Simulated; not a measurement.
# YSi2Ru2: from the start to rest, part 2 of 2

The start is YSi2Ru2, a structure type of another compound, with these elements put in. Where does it settle when we relax cell and atoms, and what is it like there?

DFT, PBE, spin-orbit coupling, plane waves, PAW. Relaxing cell and atoms.

## 5. How the electrons are shared

By element, from the tables in the log (a charge is positive for electrons lost): Löwdin charges also hold the electrons that the projection spills.

```csv
element,atoms,Bader charge (e),Bader volume (Å³),Löwdin charge (e)
Si,2,+0.15,14.6,-0.09
Ru,2,-1.01,19.6,-0.02
Y,1,+1.71,15.2,+0.56
```

Löwdin charges rest on a small set of atomic orbitals that misses 0.7 % of the electrons, so they need not add up to the cell's charge and can differ from Bader's even in sign.

## 6. Maps of the fields

Maps in the plane spanned by a and b at height 0.262 along c (axes of the input's cell), one cell: a runs left to right (13 points from zero), b bottom to top (13 points), 90° apart. These are the smooth PAW fields, not the true ones near the nuclei. The potential's zero is the program's own.

Valence density. Ten steps from '0' (0.06 e/Å³) to '9' (0.44 e/Å³), finer at the low end (step k begins (100^(k/10) - 1)/99 of the way up):
```
6778999876677
6778999876777
6778999876676
6778999877666
7789999887777
8899999988888
8999879999999
9999607999999
9999768999999
8899999998888
7889999987777
7788999877777
6778998876666
```

Electrostatic energy of an electron. Values in eV, 13 rows by 13 columns:
```
 12.60  14.30  14.90  14.00  12.40  11.90  13.00  14.50  14.80  13.70  11.80  10.50  10.90
 12.30  14.10  14.70  13.70  12.00  11.40  12.70  14.30  14.60  13.50  11.50  10.10  10.50
 13.30  14.80  15.30  14.60  13.20  12.80  13.80  15.00  15.30  14.30  12.60  11.50  11.80
 14.80  15.80  16.00  15.10  13.90  13.50  14.30  15.60  16.10  15.50  14.30  13.50  13.70
 15.70  16.20  15.30  12.70   9.66   8.77  10.80  14.00  15.90  16.10  15.30  14.60  14.80
 15.40  15.30  12.20   4.48  -9.29 -13.90  -3.70   8.24  14.00  15.60  15.00  14.30  14.50
 14.20  13.60   7.29 -15.70 -37.40 -42.40 -30.70  -3.70  10.80  14.30  13.80  12.70  13.00
 13.40  12.50   3.45 -27.60 -49.50 -55.00 -42.40 -13.90   8.77  13.50  12.80  11.40  11.90
 13.80  13.00   5.34 -22.50 -44.30 -49.50 -37.40  -9.29   9.66  13.90  13.20  12.00  12.40
 15.00  14.70  10.20  -2.68 -22.50 -27.60 -15.70   4.48  12.70  15.10  14.60  13.70  14.00
 15.70  16.00  14.40  10.20   5.34   3.45   7.29  12.20  15.30  16.00  15.30  14.70  14.90
 15.30  16.10  16.00  14.70  13.00  12.50  13.60  15.30  16.20  15.80  14.80  14.10  14.30
 13.90  15.30  15.70  15.00  13.80  13.40  14.20  15.40  15.70  14.80  13.30  12.30  12.60
```

Atoms within 0.2 Å of the plane, in fractions of a and b: Si at (0.37, 0.37).

Along short contacts, where the density is least:

```csv
contact,length (Å),minimum at (fraction),density (e/Å³)
Si1–Ru3,2.378,none clear,–
Si1–Si2,2.521,none clear,–
```

```
fraction  Si1–Ru3  Si1–Si2
     0.2    0.287    0.291
     0.3    0.471    0.429
     0.4    0.521    0.427
     0.5    0.579    0.406
     0.6        1    0.427
     0.7     3.06    0.429
     0.8     6.97    0.291
```

(Smooth valence density in e/Å³ at fractions of each contact.)

## 7. Results

This closing draws on all 2 parts.

| quantity | value |
| --- | --- |
| moves | 5 |
| energy gained | 93.3 meV/atom |
| largest move | 0.06 Å (Si) |
| space group (0.01 Å), before / after | I4/mmm / I4/mmm |
| cell | a = 4.171 Å, b = 4.171 Å, c = 5.641 Å, α = 68.30°, β = 68.30°, γ = 90.00° |
| volume | 16.73 Å³/atom (-0.3 %) |
| pressure at the end | 0.02 GPa |
| formation energy (elements from separate runs) | -0.90 eV/atom |
| character | metal |
| density of states, mean within 0.25 eV of the Fermi level | 2.4 per eV per cell |
| Bader charges | Si +0.15, Ru -1.01, Y +1.71 e |
| moments | none |

The volume shrank by 0.3 %, and the largest move of an atom is 0.06 Å apart from the change of the cell; the energy fell by 93.3 meV per atom. The shape changed more than that tells: the edges moved by +5, +5, -6 %. Bands cross the Fermi level: a metal; within 0.25 eV of the Fermi level the density of states averages 2.4 per eV per cell, mostly Ru d (48 %), Y d (26 %) and Si p (15 %). No moment forms. Y loses most charge (+1.71 e on average) and Ru gains most (-1.01 e).

Against the measured lattice constant c of YSi2Ru2, 9.546 Å (quoted in “Revealing the intrinsic electronic structure and complex fermiology of YRu2Si2 using angle-resolved photoemission spectroscopy”, 2023, arxiv:2304.07871), the calculated 9.618 Å is off by +0.8 %. The calculation has no thermal expansion or zero-point motion, which count for tenths of a per cent.

Keep in mind: the k mesh is coarse for a cell without a gap.

Timing: the run behind this (5 atoms in its input) took 6.1 min on 2 threads of Arm Neoverse V1. The command was `dft run input.yaml --threads 2 --pin off --max-ram 3584MiB --backend cpu --events-out ev --progress --plain --runs-dir out`. The host was shared, so the time is rough. The program was a development build.
